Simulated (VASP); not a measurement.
CsBr: single point with PBE

CsBr:

```xyz
2
Lattice="4.2860 -0.0429 0.0000 -0.0429 4.2860 0.0000 0.0000 0.0000 4.2860" Properties=species:S:1:pos:R:3 pbc="T T T"
Cs    0.0000    0.0000    0.0000
Br    2.1216    2.1216    2.1430
```

The cell isn't the ideal one: strain -0.0200 x Voigt [0, 0, 0, 0, 0, 1], atoms carried along.

```yaml
Program: VASP 6.6.1
Task: single point
Functional: PBE
Potentials_or_basis: VASP PAW PBE potentials, release 64 (Cs_sv, Br)
Cutoff: 520 eV
k_mesh: 6 × 6 × 6
Occupations: gaussian, width 0.05 eV
Spin: no spin polarisation
```

```
Pressure               : 1.1 GPa
Band gap on the k mesh : 4.51 eV, direct
```

Stress tensor (GPa, compression positive):
```
1.11 0.16 0.00
0.16 1.11 0.00
0.00 0.00 1.12
```

Levels at points of the mesh, in eV from the valence-band top:
```
           k point  band 6  band 7  band 8  band 9  band 10  band 11
(0.00, 0.00, 0.00)   -0.01    0.00    0.00    4.51     4.91     4.91
(0.50, 0.00, 0.00)   -1.33   -0.22   -0.22    5.92     7.30     7.77
(0.50, 0.50, 0.00)   -0.60   -0.56   -0.01    5.26     5.50     7.22
(0.00, 0.00, 0.50)   -1.33   -0.25   -0.19    5.92     7.30     7.77
(0.50, 0.00, 0.50)   -0.58   -0.58   -0.01    5.26     5.50     7.23
(0.50, 0.50, 0.50)   -1.19   -1.19   -1.19    8.23     8.32     8.42
```

Run time: 21 s on 1 thread of AMD EPYC 9R45 96-Core Processor (Zen 5), with other jobs on the host, peak memory 0.18 GiB.

Caveat: spin-orbit coupling is left out, which moves the levels of the heavy elements.
